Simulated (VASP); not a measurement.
**GaSe: single point with PBE**

The system is GaSe.

```
CELL_PARAMETERS angstrom
1.88709 1.08951 8.70470
-1.88709 1.08951 8.70470
0.00000 -2.17902 8.70470
ATOMIC_POSITIONS crystal
Se 0.57597 0.57597 0.57597
Se 0.75767 0.75767 0.75767
Ga 0.95354 0.95354 0.95354
Ga 0.04681 0.04681 0.04681
```

Measurements of this composition are mostly on another form, of space group No. 187.

```
Program                : VASP 6.6.1
Task                   : single point
Functional             : PBE
Potentials or basis    : VASP PAW PBE potentials, release 64 (Se, Ga)
Cutoff                 : 500 eV
k mesh                 : 8 × 8 × 8
Occupations            : gaussian, width 0.1 eV
Spin                   : no spin polarisation
Further INCAR settings : ALGO = Normal; EDIFF = 1e-06; NBANDS = 17
```

```json
{
  "Pressure": "2.3 GPa",
  "Largest force": "0.370 eV/Å",
  "Band gap on the k mesh": "1.35 eV, direct"
}
```

Forces on the atoms (eV/Å):
```
Se   0.000  0.000 -0.362
Se   0.000  0.000  0.370
Ga   0.000  0.000  0.136
Ga   0.000  0.000 -0.144
```

Stress tensor (GPa, compression positive):
```
2.35 0.00 0.00
0.00 2.35 0.00
0.00 0.00 2.26
```

Levels at points of the mesh, in eV from the valence-band top:
| k point | band 7 | band 8 | band 9 | band 10 | band 11 | band 12 |
| --- | --- | --- | --- | --- | --- | --- |
| (0.00, 0.00, 0.00) | -0.94 | -0.94 | -0.89 | 1.93 | 2.55 | 4.35 |
| (0.50, 0.00, 0.00) | -2.15 | -2.05 | -1.72 | 1.77 | 2.08 | 4.12 |
| (0.50, 0.50, 0.00) | -2.21 | -2.10 | -1.62 | 1.75 | 2.08 | 3.91 |
| (0.50, 0.50, 0.50) | -0.91 | -0.91 | 0.00 | 1.35 | 2.54 | 4.33 |

It took 5.5 min on 1 thread of Intel(R) Xeon(R) Platinum 8559C (Emerald Rapids), with other jobs on the host, peak memory 0.7 GiB.

A k mesh can miss the band edges. Expect the measured gap to be larger: semilocal functionals such as PBE lack the derivative discontinuity.
